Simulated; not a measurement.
# InSe (R3m): further runs

The runs below take InSe through band structure, with PBE, LDA.

Everything below comes from runs of the program. Logs are shortened: lines on timing, memory, paths and dates and some standing lists are left out, and cuts for length are marked.

**Measured values to compare with.**

From “The Interaction of Hydrogen with the van der Waals Crystal γ-InSe”, 2020, pmc:7321205, for a bulk crystal of InSe at 300 K: band gap 1.25 eV.

The results are compared with them further down.

### 1 The crystal as given

The structure is trigonal, space group R3m (No. 160). Conventional cell: a = 4.000 Å, b = 4.000 Å, c = 25.320 Å, α = 90.00°, β = 90.00°, γ = 120.00°. Around In (site symmetry 3m) lie 3 Se at 2.63 Å and 1 In at 2.82 Å. Around In (site symmetry 3m) lie 3 Se at 2.64 Å and 1 In at 2.82 Å. Around Se (site symmetry 3m) lie 3 In at 2.63 Å. Se (site symmetry 3m) is surrounded by 3 In at 2.64 Å.

### 2 Band structure, PBE

Contents of input.yaml:

```yaml
crystal:
  lattice:
    - [2.0, 1.1547005384, 8.44]
    - [-2.0, 1.1547005384, 8.44]
    - [0.0, -2.3094010768, 8.44]
  atoms:
    - { symbol: In, position: [0.8886, 0.8886, 0.8886] }
    - { symbol: In, position: [0.0, 0.0, 0.0] }
    - { symbol: Se, position: [0.1719, 0.1719, 0.1719] }
    - { symbol: Se, position: [0.3835, 0.3835, 0.3835] }
hamiltonian:
  xc: pbe
  pseudopotentials: { kind: paw, core: large }
kpoints:
  mp_grid: { grid: [8, 8, 8] }
  band_path:
    path:
      - [[0.0, 0.0, 0.0], [0.5, 0.0, 0.0], [0.5, 0.1791451724, -0.1791451724]]
      - [[0.8208548276, 0.5, 0.1791451724], [0.5, 0.5, 0.5], [0.0, 0.0, 0.0], [0.3395725862, 0.0, -0.3395725862]]
      - [[0.6604274138, 0.3395725862, 0.0], [0.5, 0.5, 0.0], [0.6604274138, 0.6604274138, 0.1791451724], [0.5, 0.5, 0.5]]
      - [[0.5, 0.0, 0.0], [0.8208548276, 0.3395725862, 0.3395725862]]
    npoints: 14
scf:
  occupations: { method: fermi_dirac, width: 0.05 }
  n_extra_bands: 10
output:
  forces: true
  stress: true
  eigenvalues: true
  fatbands: false
  write_density: true
  write_potential: true
  elf: true
  volumetric_format: npy
```

Potentials or basis: built-in PAW large core.

Launch:

```sh
dft run input.yaml --threads 2 --pin off --max-ram 5120MiB --backend cpu --events-out ev --progress --plain --runs-dir out
```

The log of the run:

```text
Warning: RAYON_NUM_THREADS=2 ignored (pool sized by the plan → 2); use --threads N
basis.fft_grid_basis auto: the FFT boxes are laid along the combinations [[1, -1, 0], [0, 1, 0], [0, -1, 1]] of the cell's own vectors, 4.000, 8.750 and 4.000 Å long. The dense box has 27×60×27 points. Along the cell's own vectors, as sized, it would have 60×60×60, 4.94 times as many. Of the 6 symmetry operations that the crystal satisfies within crystal.symmetry.tolerance (time reversal apart; of a slab, those that keep its plane) the dense box along the cell's own vectors carries 6, and the one as laid loses 4 of those. basis.fft_grid_basis: typed keeps the cell's own vectors: state it where this run's energies or levels are differenced outside the engine with another run's, or held beside a run that keeps those vectors. Those combinations have planes normal to reciprocal vector 3, as the cell's own vectors have. Each planar average written beside output.write_density, output.write_potential has a row for each plane of the box: 27. The volumetric files lie along those combinations, not along the cell's own vectors: a cube or XSF file states them, and fields.json those of NumPy files.
scf.n_extra_bands = 10 over 19 filled bands (N_el = 38.0): the run solves 29 bands
Engine: dft, aarch64-unknown-linux-gnu
Pseudopotentials: kind: paw
Pseudopotential: In, paw, valence charge 13, recommended cutoff 420 eV (normal), In.paw
Pseudopotential: Se, paw, valence charge 6, recommended cutoff 420 eV (normal), Se.paw#standard-large-core
Functional definition: PBE
  parameter kappa = 0.804
  parameter beta = 0.06672455060314922
  exchange = pbe_x(kappa = kappa, mu = beta*pi^2/3)
  correlation = pbe_c(beta = beta)
Crystal: 4 atoms, lattice volume = 116.948 Å³
Basis set: ecut = 420 eV, 2309 PW (Γ), FFT grids on a1−a2, a2, −a2+a3, exchange–correlation on 54×120×54 points (8 copies of the dense FFT grid, shifted against one another)
Bands: 29, of which v1, the nominal top of the filled ones, is band 19 counted from 1 (18 counted from 0)
Symmetry: 6 space group operations
Space group: R3m (ITA 160), of the structure as read, at distance tolerance 4.9e-5 Å
k-points: 65 of 512 (time reversal used)
Non-local potential: In, projectors of the file, l = 0: 2, l = 1: 2, l = 2: 2, l = 3: 2
Non-local potential: Se, projectors of the file, l = 0: 2, l = 1: 2, l = 2: 2
PAW form: soft (Blöchl's): semilocal exchange-correlation on the pseudo side does not see the compensation charge
PAW one-centre angular grid: In, 590 points (default); XC on 64 Gauss nodes
PAW one-centre angular grid: Se, 110 points (default); XC on 64 Gauss nodes
Initial density: superposition of atomic densities (chi_scale 0.1, normalization cell, long waves kept (reshape's long-wave potential 0.50 eV rms))
Initial wavefunctions: pseudopotential atomic-orbital guess
Functional: x = pbe(κ = 0.804, μ = 0.2195149727645171), c = pbe(β = 0.06672455060314922)
SCF iter   1: F=—  HF=-16354.990960 eV  |F-HF|=—  |Δ(HF+E_count)|=         —  Δρ=3.08e-2  dr2=4.58e0  ethr=3.10e-3  ⟨swp⟩=7.7  Hψ=10731  notcnv=0  defer=15
preconditioner: auto → Resta (q_TF=auto, 2.262 Å⁻¹)  ε∞=2.8  [insulator: Δε(μ)=0.398 eV  Ē_g=15.883 eV  σ=0.050 eV  W_gap=0.96  n_scr=30 (ndim 8)  ℏωp=21.2 eV  f_vac=0.005  D(μ)=0.00/eV (n_scr^D=0)  ε∞_Penn≈2.8]
SCF iter   2: F=—  HF=-16354.172704 eV  |F-HF|=—  |Δ(HF+E_count)|=   8.18e-1  Δρ=1.29e-2  dr2=2.24e-1  ethr=3.10e-3  ⟨swp⟩=3.0  Hψ=4246  notcnv=0  defer=262
SCF iter   3: F=—  HF=-16354.132483 eV  |F-HF|=—  |Δ(HF+E_count)|=   4.02e-2  Δρ=5.27e-3  dr2=3.58e-2  ethr=5.89e-4  ⟨swp⟩=2.3  Hψ=2426  notcnv=0  defer=262
SCF iter   4: F=—  HF=-16354.130186 eV  |F-HF|=—  |Δ(HF+E_count)|=   2.30e-3  Δρ=7.91e-4  dr2=1.65e-3  ethr=9.41e-5  ⟨swp⟩=2.1  Hψ=2557  notcnv=0  defer=262
SCF iter   5: F=—  HF=-16354.130751 eV  |F-HF|=—  |Δ(HF+E_count)|=   5.65e-4  Δρ=3.11e-4  dr2=1.40e-4  ethr=4.35e-6  ⟨swp⟩=2.0  Hψ=2789  notcnv=0  defer=262
SCF iter   6: F=—  HF=-16354.130875 eV  |F-HF|=—  |Δ(HF+E_count)|=   1.24e-4  Δρ=7.04e-5  dr2=8.84e-6  ethr=3.68e-7  ⟨swp⟩=2.5  Hψ=3088  notcnv=0  defer=262
SCF iter   7: F=—  HF=-16354.130873 eV  |F-HF|=—  |Δ(HF+E_count)|=   1.91e-6  Δρ=1.77e-5  dr2=3.70e-7  ethr=2.33e-8  ⟨swp⟩=2.0  Hψ=3042  notcnv=0  defer=262
SCF iter   8: F=-16354.130873 eV  HF=-16354.130873 eV  |F-HF|=5.22e-8  |Δ(HF+E_count)|=   6.94e-7  Δρ=5.06e-6  dr2=4.00e-8  ethr=2.63e-10  ⟨swp⟩=19.7  Hψ=18451  notcnv=0
SCF 1 converged in 8 iterations: F = -16354.130873 eV  dr2 = 4.00e-8
NSCF: frozen V_eff on 130 k-points
SCF converged after 8 iterations
Free energy (F): -16354.130873 eV
Harris-Foulkes:  -16354.130873 eV  (|F-HF|=5.22e-8)
Internal energy: -16354.130838 eV  (E = F + TS)
E sigma→0 (E₀):  -16354.130855 eV
Entropy (-TS):   -0.000036 eV (-0.009 meV/atom)
Fermi energy:    6.555526 eV
--- Per-component energies (eV) ---
  E_band       = -145.907342
  E_kinetic    = 687.961915
  E_local      = -3260.981047  (includes V_loc(G=0)·N_el)
  E_nonlocal   = 841.793018
  E_hartree    = 1285.952125
  E_xc         = -811.276792
  E_vxc        = -361.620541  (∫ρ·V_xc dr)
  E_paw        = -12719.599974  (= ΣΔE_a)
  E_vpaw       = -624.960657  (= ΣTr[D̂ρ^β])
  E_aug_tail   = 0.000052  (compensation charges beyond the density's cutoff)
  E_ewald      = -2377.980136
  E_smearing   = -0.000036  (= −TS)
  E_closure    = 0.000000  (closes the sum)
  Σ components = -16354.130873   (vs F -16354.130873, Δ=0.00e0)
--- Forces (eV/Å), atoms counted from 1 ---
  atom   1  In     0.00000000    -0.00000000     0.36908163
  atom   2  In     0.00000000     0.00000000    -0.35362216
  atom   3  Se     0.00000000     0.00000000    -0.26227869
  atom   4  Se     0.00000000     0.00000000     0.24682893
  max |Σ_I F_I| component: 9.71e-6 eV/Å
--- Stress (GPa, compression-positive) ---
        3.172803       0.000000       0.000000
        0.000000       3.172803      -0.000000
        0.000000      -0.000000       1.969964
  P = ⅓ Tr σ = 2.7719 GPa (27.719 kbar)
--- Band table (eV; the first three rows and the last of 65) ---
  k-point 0: bands = ["-8.4564", "-8.2876", "-8.2876", "-8.2152", "-8.2152", "-8.1917", "-8.1917", "-8.0250", "-8.0250", "-8.0220", "-7.2338", "-6.8347", "0.0322", "2.8897", "4.8104", "5.0156", "5.0156", "5.1081", "5.1081", "8.0145", "8.4337", "10.7221", "10.7221", "11.5071", "11.8153", "11.8153", "13.8650", "14.9885", "15.4675"]
  k-point 1: bands = ["-8.4626", "-8.3426", "-8.2838", "-8.2826", "-8.2039", "-8.1959", "-8.1848", "-8.0595", "-8.0263", "-7.9639", "-7.0573", "-6.6878", "0.1447", "2.6169", "4.0275", "4.6294", "4.8188", "4.9426", "5.2136", "8.3577", "9.1130", "10.0252", "10.8745", "11.1593", "11.8609", "12.1641", "13.4830", "14.7947", "15.3176"]
  k-point 2: bands = ["-8.5202", "-8.4032", "-8.3904", "-8.2791", "-8.2060", "-8.1768", "-8.1635", "-8.0764", "-8.0290", "-7.9126", "-6.6388", "-6.3307", "0.3400", "1.8398", "2.8435", "4.2805", "4.4265", "4.5622", "5.3189", "8.3511", "8.5233", "10.3723", "10.5681", "11.0898", "12.7296", "12.7801", "13.0548", "14.2191", "14.8048"]
  k-point 64: bands = ["-8.4561", "-8.2877", "-8.2877", "-8.2150", "-8.2150", "-8.1918", "-8.1918", "-8.0308", "-8.0248", "-8.0248", "-7.0915", "-6.9842", "0.3820", "1.9911", "4.9476", "4.9476", "5.1825", "5.1825", "6.3230", "6.7638", "8.4888", "10.6398", "10.6398", "11.9395", "11.9395", "11.9891", "14.3434", "15.0750", "15.1259"]
```

rho_z.tsv:

```text
# z_ang	rho[e/angstrom^3]
# format = dft-planar-average/11
# lattice	2.000000000	1.154700538	8.440000000
# lattice	-2.000000000	1.154700538	8.440000000
# lattice	0.000000000	-2.309401077	8.440000000
# sites	4
# site	49	0.000000000	0.000000000	22.499352000
# site	49	0.000000000	0.000000000	0.000000000
# site	34	0.000000000	0.000000000	4.352508000
# site	34	0.000000000	0.000000000	9.710220000
0.000000	6.573517e-1
0.324083	5.928991e-1
0.648167	5.076727e-1
0.972250	4.227344e-1
1.296334	3.533194e-1
1.620417	3.040784e-1
[... 19 lines left out ...]
8.102086	6.663499e-1
8.426170	6.841480e-1
```

Run time: 25 s. Hardware: 2 threads of Arm Neoverse V1, shared host; peak memory 0.54 GiB.

What came out:

* Free energy: -16354.1309 eV
* Pressure: 2.8 GPa
* Largest force: 0.369 eV/Å
* Band gap on the k mesh: 0.44 eV, direct
* Band gap along the path: 0.44 eV, direct

Forces in eV/Å, atoms in the order of the input:
```
In   0.000  0.000  0.369
In   0.000  0.000 -0.354
Se   0.000  0.000 -0.262
Se   0.000  0.000  0.247
```

Levels at the corners of the path, in eV from the valence-band top:
```
point  band 16  band 17  band 18  band 19  band 20  band 21  band 22  band 23
    Γ    -1.31    -1.31    -1.21    -1.21     1.69     2.11     4.40     4.40
    L    -2.38    -2.34    -2.24    -1.67     1.22     1.97     3.64     3.98
   B1    -3.67    -2.53    -2.24    -1.74     1.74     2.44     3.39     4.41
    B    -3.67    -2.53    -2.24    -1.74     1.74     2.44     3.39     4.41
    Z    -1.38    -1.14    -1.14     0.00     0.44     2.17     4.32     4.32
    Γ    -1.31    -1.31    -1.21    -1.21     1.69     2.11     4.40     4.40
    X    -3.69    -2.56    -2.22    -1.72     1.79     2.36     3.41     4.38
    Q    -3.69    -2.56    -2.22    -1.72     1.79     2.36     3.41     4.38
    F    -2.65    -2.50    -2.06    -1.50     1.19     1.98     3.30     3.61
   P1    -2.58    -2.47    -2.08    -1.63     1.41     1.81     3.37     3.78
    Z    -1.38    -1.14    -1.14     0.00     0.44     2.17     4.32     4.32
    L    -2.38    -2.34    -2.24    -1.67     1.22     1.97     3.64     3.98
    P    -2.58    -2.47    -2.08    -1.63     1.41     1.81     3.37     3.78
```

Caveat: spin-orbit coupling is left out, which moves the levels of the heavy elements; this set keeps more shells in the core, which shifts pressures and gaps.

[end of part 1 of 2]
